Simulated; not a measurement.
Computed with DFT PBE, scalar-relativistic, plane waves, PAW. All cells share a 420 eV cutoff and Γ-centred k meshes spaced at most about 0.3 Å⁻¹ (about 0.25 or finer for metals, 2π included). No spin polarisation.

Each guess is relaxed in cell and atoms at zero pressure, on a coarse mesh first where it starts far from rest and then on a converged one. The steps can't lower the symmetry of the start, but it can rise. Energies are static (0 K, no zero-point motion).

This guess for LiSi isn't its lowest structure:

```yaml
crystal:
  lattice:
    - [3.04284, 0.00000, 0.00000]
    - [-1.52142, 2.63518, 0.00000]
    - [0.00000, 0.00000, 4.96896]
  atoms:
    - { symbol: Li, position: [0.66667, 0.33333, 0.50000] }
    - { symbol: Si, position: [0.33333, 0.66667, 0.00000] }
```

**Question.** Where does the relaxation end?

**Answer.** P-6m2 at 19.9 Å³/atom → P-6m2 at 14.3 Å³/atom. Conventional cell: a = 2.768 Å, c = 4.297 Å. Li has 6 Si at 2.68 Å and 6 Li at 2.77 Å; Si has 6 Li at 2.68 Å and 6 Si at 2.77 Å.

```cif
data_structure
_symmetry_space_group_name_H-M 'P-6m2'
_symmetry_Int_Tables_number 187
_cell_length_a 2.7681
_cell_length_b 2.7681
_cell_length_c 4.2967
_cell_angle_alpha 90.000
_cell_angle_beta 90.000
_cell_angle_gamma 120.000
_cell_volume 28.51
loop_
_atom_site_label
_atom_site_type_symbol
_atom_site_symmetry_multiplicity
_atom_site_Wyckoff_symbol
_atom_site_fract_x
_atom_site_fract_y
_atom_site_fract_z
_atom_site_occupancy
Li1 Li 1 f 0.66667 0.33333 0.50000 1
Si1 Si 1 c 0.33333 0.66667 0.00000 1
```

**Question.** How far does this end lie above the lowest form of LiSi relaxed in the same way, and what is that form?

**Answer.** It lies 182 meV/atom above the lowest of the 8 forms computed, a structure that the Crystallography Open Database (COD) lists. Space group I4_1/a (No. 88), tetragonal, a = 9.342 Å, c = 5.741 Å. Li has 4 Si at 2.63–2.73 Å, 1 Li at 2.70 Å, 1 Si at 2.89 Å, 5 Li at 2.93–3.06 Å and 3 Si at 3.09–3.26 Å; Si is surrounded by 3 Si at 2.42–2.50 Å, 4 Li at 2.63–2.73 Å, 1 Li at 2.89 Å and 3 Li at 3.09–3.26 Å. That form has 15.7 Å³/atom and no gap on its mesh, nor has the guess's end. Counting Si atoms around Li (those within 1.25 times the shortest such distance or 1.15 times the sum of covalent radii), the guess's end has Li 6 and the lowest form has Li 8. The lowest form holds Si–Si bonds in all directions (shortest 2.42 Å); in the guess's end the shortest Si–Si distance is 2.77 Å, near bonding range too.

Some candidate types were left out of the draw beforehand, so a known form may be missing.
